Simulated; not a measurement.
**ZrS, one cell by several methods**

```
Zr S
1.0
     3.55000    0.00000    0.00000
     0.00000    3.55000    0.00000
     0.00000    0.00000    6.31000
Zr S
2 2
Direct
  0.00000 0.50000 0.19000
  0.50000 0.00000 0.81000
  0.00000 0.50000 0.69000
  0.50000 0.00000 0.31000
```

Atom numbers follow the list: Zr1, Zr2, S3, S4.

The cell comes from COD entry 9008959, which wasn't checked; take it as a given geometry.

Levels of theory: DFT, PBE, PAW with the program's default frozen-core files, scalar-relativistic; DFT, PBE, all-electron PAW with datasets made for the crystal, scalar-relativistic; DFT, PBE, all-electron LAPW, scalar-relativistic.

For PAW: a Γ-centred 9×9×5 k mesh, Fermi–Dirac smearing of 0.02 eV, cutoff 420 eV, no spin polarisation. The crystal-made all-electron datasets (AE datasets) take a cutoff of 240 eV at this cell. LAPW targets a basis error of 1 meV/atom. The runs share mesh, smearing and spin set-up. Plane-wave (PAW) pressures include the program's estimate of the Pulay term.

Stress and pressure are positive in compression.

Levels count from the Fermi level.

```json
{"quantity": "pressure (GPa)", "PAW": "-6.30", "AE datasets": "-6.27", "LAPW": "-6.27"}
{"quantity": "stress xx (GPa)", "PAW": "-4.95", "AE datasets": "-4.91", "LAPW": "-4.91"}
{"quantity": "stress zz (GPa)", "PAW": "-9.01", "AE datasets": "-9.00", "LAPW": "-8.99"}
{"quantity": "force on Zr1, z (eV/Å)", "PAW": "-0.563", "AE datasets": "-0.565", "LAPW": "-0.564"}
{"quantity": "force on S3, z (eV/Å)", "PAW": "-0.128", "AE datasets": "-0.130", "LAPW": "-0.130"}
{"quantity": "highest filled level at Z (eV)", "PAW": "-1.768", "AE datasets": "-1.768", "LAPW": "-1.768"}
{"quantity": "lowest empty level at Z (eV)", "PAW": "0.601", "AE datasets": "0.602", "LAPW": "0.602"}
{"quantity": "highest filled level at X (eV)", "PAW": "-0.530", "AE datasets": "-0.530", "LAPW": "-0.530"}
{"quantity": "lowest empty level at X (eV)", "PAW": "0.743", "AE datasets": "0.742", "LAPW": "0.742"}
```

PAW's pressure differs from the LAPW value by -0.03 GPa. Datasets made for the crystal and LAPW share parts of one code, so their agreement isn't an independent check.

Cost: 3 timed runs behind this (inputs of 4 atoms) took 45 to 61 s of wall time each, on one thread (processor not recorded). The program was a development build.
